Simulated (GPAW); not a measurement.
Wanted: an ASE script for a GPAW 26.7.0 run.

* Task: equation of state
* Functional: vdW-DF
* Potentials or basis: GPAW PAW data sets (gpaw-data 1.2.1)
* Cutoff: 600 eV
* Basis: pw
* k mesh: 7 × 7 × 7
* Occupations: fermi-dirac, width 0.05 eV
* Spin: no spin polarisation
* Maxiter: 150
* Eos scales: [0.94, 0.96, 0.98, 1.0, 1.02, 1.04, 1.06]

The structure of ZnS lies in ZnS.cif:

```cif
data_ZnS
_cell_length_a 5.40400000
_cell_length_b 5.40400000
_cell_length_c 5.40400000
_cell_angle_alpha 90.00000000
_cell_angle_beta 90.00000000
_cell_angle_gamma 90.00000000
_space_group_name_H-M_alt 'F-43m'
_space_group_name_Hall 'F -4 2 3'
_space_group_IT_number 216
loop_
_space_group_symop_operation_xyz
'x,y,z'
'y,-x,-z'
'-x,-y,z'
'-y,x,-z'
'x,-y,-z'
'y,x,z'
'-x,y,-z'
'-y,-x,z'
'z,x,y'
'-z,y,-x'
'z,-x,-y'
'-z,-y,x'
'-z,x,-y'
'z,y,x'
'-z,-x,y'
'z,-y,-x'
'y,z,x'
'-x,-z,y'
'-y,z,-x'
'x,-z,-y'
'-y,-z,x'
'x,z,y'
'y,-z,-x'
'-x,z,-y'
'x,y+1/2,z+1/2'
'y,-x+1/2,-z+1/2'
'-x,-y+1/2,z+1/2'
'-y,x+1/2,-z+1/2'
'x,-y+1/2,-z+1/2'
'y,x+1/2,z+1/2'
'-x,y+1/2,-z+1/2'
'-y,-x+1/2,z+1/2'
'z,x+1/2,y+1/2'
'-z,y+1/2,-x+1/2'
'z,-x+1/2,-y+1/2'
'-z,-y+1/2,x+1/2'
'-z,x+1/2,-y+1/2'
'z,y+1/2,x+1/2'
'-z,-x+1/2,y+1/2'
'z,-y+1/2,-x+1/2'
'y,z+1/2,x+1/2'
'-x,-z+1/2,y+1/2'
'-y,z+1/2,-x+1/2'
'x,-z+1/2,-y+1/2'
'-y,-z+1/2,x+1/2'
'x,z+1/2,y+1/2'
'y,-z+1/2,-x+1/2'
'-x,z+1/2,-y+1/2'
'x+1/2,y,z+1/2'
'y+1/2,-x,-z+1/2'
'-x+1/2,-y,z+1/2'
'-y+1/2,x,-z+1/2'
'x+1/2,-y,-z+1/2'
'y+1/2,x,z+1/2'
'-x+1/2,y,-z+1/2'
'-y+1/2,-x,z+1/2'
'z+1/2,x,y+1/2'
'-z+1/2,y,-x+1/2'
'z+1/2,-x,-y+1/2'
'-z+1/2,-y,x+1/2'
'-z+1/2,x,-y+1/2'
'z+1/2,y,x+1/2'
'-z+1/2,-x,y+1/2'
'z+1/2,-y,-x+1/2'
'y+1/2,z,x+1/2'
'-x+1/2,-z,y+1/2'
'-y+1/2,z,-x+1/2'
'x+1/2,-z,-y+1/2'
'-y+1/2,-z,x+1/2'
'x+1/2,z,y+1/2'
'y+1/2,-z,-x+1/2'
'-x+1/2,z,-y+1/2'
'x+1/2,y+1/2,z'
'y+1/2,-x+1/2,-z'
'-x+1/2,-y+1/2,z'
'-y+1/2,x+1/2,-z'
'x+1/2,-y+1/2,-z'
'y+1/2,x+1/2,z'
'-x+1/2,y+1/2,-z'
'-y+1/2,-x+1/2,z'
'z+1/2,x+1/2,y'
'-z+1/2,y+1/2,-x'
'z+1/2,-x+1/2,-y'
'-z+1/2,-y+1/2,x'
'-z+1/2,x+1/2,-y'
'z+1/2,y+1/2,x'
'-z+1/2,-x+1/2,y'
'z+1/2,-y+1/2,-x'
'y+1/2,z+1/2,x'
'-x+1/2,-z+1/2,y'
'-y+1/2,z+1/2,-x'
'x+1/2,-z+1/2,-y'
'-y+1/2,-z+1/2,x'
'x+1/2,z+1/2,y'
'y+1/2,-z+1/2,-x'
'-x+1/2,z+1/2,-y'
loop_
_atom_site_label
_atom_site_type_symbol
_atom_site_symmetry_multiplicity
_atom_site_Wyckoff_symbol
_atom_site_fract_x
_atom_site_fract_y
_atom_site_fract_z
_atom_site_occupancy
Zn1 Zn 4 c 0.2500000000 0.2500000000 0.2500000000 1
S1 S 4 a 0.0000000000 0.0000000000 0.0000000000 1
```

The input as run:

run.py

```python
import spglib
from ase import Atoms
from ase.eos import EquationOfState
from ase.io import Trajectory, read
from ase.units import GPa
from gpaw import GPAW, PW

atoms = read('ZnS.cif')
cell, positions, numbers = spglib.find_primitive(
    (atoms.cell[:], atoms.get_scaled_positions(), atoms.numbers), symprec=1e-4)
atoms = Atoms(numbers, cell=cell, scaled_positions=positions, pbc=True)

traj = Trajectory('eos.traj', 'w')
volumes, energies = [], []
for x in [0.94, 0.96, 0.98, 1.0, 1.02, 1.04, 1.06]:
    a = atoms.copy()
    a.set_cell(atoms.cell * x**(1 / 3), scale_atoms=True)
    calc = GPAW(mode=PW(600),
                xc={'name': 'vdW-DF', 'backend': 'libvdwxc'},
                kpts={'size': (7, 7, 7), 'gamma': True},
                occupations={'name': 'fermi-dirac', 'width': 0.05},
                nbands=18,
                convergence={'density': 1e-05, 'energy': 1e-05},
                maxiter=150,
                txt=f'eos-{x:.2f}.txt')
    a.calc = calc
    energies.append(a.get_potential_energy(force_consistent=True))
    volumes.append(a.get_volume())
    calc.write(f'eos-{x:.2f}.gpw')
    traj.write(a)
    print(f'{x:.2f} {volumes[-1]:10.4f} A^3 {energies[-1]:14.6f} eV', flush=True)

v0, e0, B = EquationOfState(volumes, energies, eos='birchmurnaghan').fit()
print(f'V0 = {v0:.4f} A^3, E0 = {e0:.6f} eV, B0 = {B / GPa:.2f} GPa')
```

Potentials or basis: GPAW PAW data sets (gpaw-data 1.2.1), pw.

Command:

```bash
$ OMP_NUM_THREADS=1 python run.py
```

Results of the run:

```
Equilibrium volume : 21.63 Å³/atom (rough: see the caveat)
Bulk modulus       : 60 GPa (rough)
```

Caveat: the minimum lies near or beyond the end of the volumes run; the PAW data sets were made with another functional, which shifts forces and pressure a little.

Wall time 42 s on 1 thread of INTEL(R) XEON(R) PLATINUM 8581C CPU @ 2.30GHz (Emerald Rapids) (shared host), peak memory 0.29 GiB.
